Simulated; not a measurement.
## From the elastic tensor of AlGaN₂ at 8 GPa (stress–strain coefficients) to moduli and sound speeds

Method: DFT LDA, scalar-relativistic, plane waves, PAW. Settings: 420 eV plane-wave cutoff, Γ-centred 8×8×6 mesh, fixed occupations. No spin polarisation.

The structure is tetragonal, space group P-4m2 (No. 115). Conventional cell: a = 3.079 Å, b = 3.079 Å, c = 4.330 Å, α = 90.00°, β = 90.00°, γ = 90.00°. Al (site symmetry -4m2) has 4 N at 1.86 Å as nearest neighbours. Ga (site symmetry -4m2) has 4 N at 1.91 Å as nearest neighbours. N (site symmetry 2mm) has 2 Al at 1.86 Å and 2 Ga at 1.91 Å as nearest neighbours.

Other phases may be more stable at this pressure.

Relaxed-ion constants (GPa, on the Cartesian axes of the calculation):
```
440.7  82.9 195.6   0.0   0.0   0.0
 82.9 440.7 195.6   0.0   0.0   0.0
195.7 195.7 316.9   0.0   0.0   0.0
  0.0   0.0   0.0 175.4   0.0   0.0
  0.0   0.0   0.0   0.0 175.4   0.0
  0.0   0.0   0.0   0.0   0.0  65.3
```

Density 5.046 g/cm³; 4 atoms in 41.04 Å³.

The values that follow are for a polycrystal of randomly turned grains, by Hill's mean where one number stands. In a crystal this anisotropic the Voigt and Reuss bounds lie far apart, so Hill's mean and the sound speeds and Debye temperature from it are rough.

With S = C⁻¹: B_V = (C11+C22+C33+2(C12+C13+C23))/9, G_V = (C11+C22+C33−C12−C13−C23+3(C44+C55+C66))/15, 1/B_R = S11+S22+S33+2(S12+S13+S23), 15/G_R = 4(S11+S22+S33−S12−S13−S23)+3(S44+S55+S66); Hill is their mean. Then v_l = √((B+4G/3)/ρ), v_t = √(G/ρ), v_m = [(2/v_t³+1/v_l³)/3]^(−1/3) and Θ = (ħ/k_B)·v_m·(6π²n/V)^(1/3) for n atoms in the volume V; E = 9BG/(3B+G), ν = (3B−2G)/(2(3B+G)) and A^U = 5G_V/G_R + B_V/B_R − 6.

| Item | Value |
| --- | --- |
| Bulk modulus, Voigt / Reuss / Hill | 238.5 / 238.5 / 238.5 GPa |
| Shear modulus, Voigt / Reuss / Hill | 131.5 / 103.5 / 117.5 GPa |
| Young's modulus | 303 GPa |
| Poisson ratio | 0.288 |
| Pugh ratio B/G | 2.03 |
| Universal anisotropy index | 1.35 |
| Longitudinal and transverse sound speeds | 8849 and 4825 m/s |
| Debye temperature from the mean sound speed | 737 K |

Whether AlGaN2 exists in this form wasn't checked.

Cost: 1 run of about 4.3 core-minutes, on Intel Xeon Platinum 8488C (Sapphire Rapids) (shared hosts).

The tensor is essentially that of a slightly distorted zincblende crystal seen in rotated axes: a and b run along the face diagonals of the parent cube. Much of the gap between C11 (440.7 GPa) and C33 (316.9 GPa) therefore reflects direction within a nearly cubic network, not layering of Al and Ga. The same holds for the shears. C66, at 65.3 GPa, corresponds to the tetragonal shear of zincblende, which mainly bends bond angles, whereas the shears behind C44, at 175.4 GPa, also stretch the stiff, polar-covalent metal–nitrogen bonds. Compression is almost isotropic by comparison, which is why the Voigt and Reuss bulk moduli coincide while the shear bounds separate.

The constants indicate resistance to small homogeneous strains at this pressure, but leave stability against finite-wavelength phonons open. Nor does the Pugh ratio establish ductility: in a tetrahedral nitride, directional bonding hinders dislocation motion, which elastic constants don't describe.
